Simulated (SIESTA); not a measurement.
Input of a SIESTA 5.4.2 run:

File PbO.fdf:

```
SystemName                      Litharge
SystemLabel                     PbO
NumberOfSpecies                 2
NumberOfAtoms                   4
%block ChemicalSpeciesLabel
  1  82 Pb
  2   8 O
%endblock ChemicalSpeciesLabel

LatticeConstant                 1.0 Ang
%block LatticeVectors
     3.9900000000     0.0000000000     0.0000000000
     0.0000000000     3.9900000000     0.0000000000
     0.0000000000     0.0000000000     5.0100000000
%endblock LatticeVectors
AtomicCoordinatesFormat         Fractional
%block AtomicCoordinatesAndAtomicSpecies
     0.5000000000     0.0000000000     0.7600000000  1  Pb
     0.0000000000     0.5000000000     0.2400000000  1  Pb
     0.5000000000     0.5000000000     0.0000000000  2  O
     0.0000000000     0.0000000000     0.0000000000  2  O
%endblock AtomicCoordinatesAndAtomicSpecies

%block kgrid.MonkhorstPack
    7   0   0  0.0
    0   7   0  0.0
    0   0   6  0.0
%endblock kgrid.MonkhorstPack
XC.Functional                   GGA
XC.Authors                      PBEsol
PAO.BasisSize                   DZP
PAO.EnergyShift                 0.003 Ry
Mesh.Cutoff                     800 Ry
OccupationFunction              FD
ElectronicTemperature           0.05 eV
MaxSCFIterations                120
SCF.MustConverge                false
SCF.Mixer.Method                Pulay
SCF.Mixer.Weight                0.25
SCF.Mixer.History               8
SCF.DM.Tolerance                5.0e-05
SCF.H.Tolerance                 1.0e-03 eV
WriteForces                     true
Charge.Mulliken                 end
BandLinesScale                  ReciprocalLatticeVectors
%block BandLines
    1    0.000000   0.000000   0.000000  \Gamma
    9    0.000000   0.500000   0.000000  X
    9    0.500000   0.500000   0.000000  M
   12    0.000000   0.000000   0.000000  \Gamma
    7    0.000000   0.000000   0.500000  Z
    9    0.000000   0.500000   0.500000  R
    9    0.500000   0.500000   0.500000  A
   12    0.000000   0.000000   0.500000  Z
    1    0.000000   0.500000   0.000000  X
    7    0.000000   0.500000   0.500000  R
    1    0.500000   0.500000   0.000000  M
    7    0.500000   0.500000   0.500000  A
%endblock BandLines
%block PAO.Basis
  Pb 4
  n=6 0 2
    6.155 0.000
  n=6 1 2
    8.826 0.000
  n=5 2 2
    4.164 0.000
  n=6 2 1
    8.826
%endblock PAO.Basis
```

Potentials or basis: PseudoDojo 0.4 standard (PBEsol files), DZP (energy shift 0.003 Ry; two zetas on semicore shells).

Command:

```sh
$ siesta PbO.fdf > PbO.out 2>&1
```

Q: Estimate the largest force.

A: 0.139 eV/Å.

Q: Estimate the pressure.

A: 1.9 GPa.

Q: Predict the band gap on the k mesh.

A: 1.32 eV, indirect (least direct gap 2.21 eV).

Stress tensor (GPa, compression positive):
```
2.29 0.00 0.00
0.00 2.29 0.00
0.00 0.00 1.09
```

Caveat: spin-orbit coupling is left out, which as a rule narrows the gap of such compounds by several tenths of an eV; the mesh misses the band edges, which the band path finds closer together; the basis of atomic orbitals isn't converged, which shifts pressures, moduli and gaps. PBEsol gaps usually lie below the measured ones, often by a third to a half.

The PBEsol band structure behind this (4 atoms in its input) needed 1.7 min of wall time on one thread of Arm Neoverse V2. The host was shared with other jobs, which can slow a run.
